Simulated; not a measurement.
Predict the output of the script below (the Python package of the program (0.2.0)).

Input file `hbr.yaml`:
```yaml
crystal:
  lattice:
    - [3.06, -2.72, 0.0]
    - [3.06, 2.72, 0.0]
    - [0.0, 0.0, 5.614]
  atoms:
    - { symbol: H, position: [0.925, 0.075, 0.179] }
    - { symbol: H, position: [0.075, 0.925, 0.679] }
    - { symbol: Br, position: [0.75, 0.25, 0.0] }
    - { symbol: Br, position: [0.25, 0.75, 0.5] }
kpoints:
  mp_grid: { kspacing: 0.4 }
hamiltonian:
  xc: lda
scf:
  occupations: { method: fixed }
basis:
  ecutwfc: "19 Ha"
output:
  forces: true
```

`hbr.py`
```python
"""Turn an input file for HBr into a chain of calls."""

import dft


def main() -> None:
    model = dft.Calculation.from_yaml("hbr.yaml")
    print(model.to_python())


if __name__ == "__main__":
    main()
```

```console
$ python hbr.py
(
    az.Lattice.of(((3.06, -2.72, 0.0), (3.06, 2.72, 0.0), (0.0, 0.0, 5.614)))
    .atom("H", (0.925, 0.075, 0.179))
    .atom("H", (0.075, 0.925, 0.679))
    .atom("Br", (0.75, 0.25, 0.0))
    .atom("Br", (0.25, 0.75, 0.5))
    .calculation()
    .basis(cutoff=517.016338673772)
    .kpoints(spacing=0.4)
    .functional("lda")
    .occupations(method="fixed")
    .forces()
)
```

The input is only written out: it wasn't run, and its settings aren't tested.

Time and hardware: the run behind this (4 atoms in its input) took 0.7 s of wall time on one thread of Arm Neoverse N1. The host was shared, so the time is rough. The program was a development build.
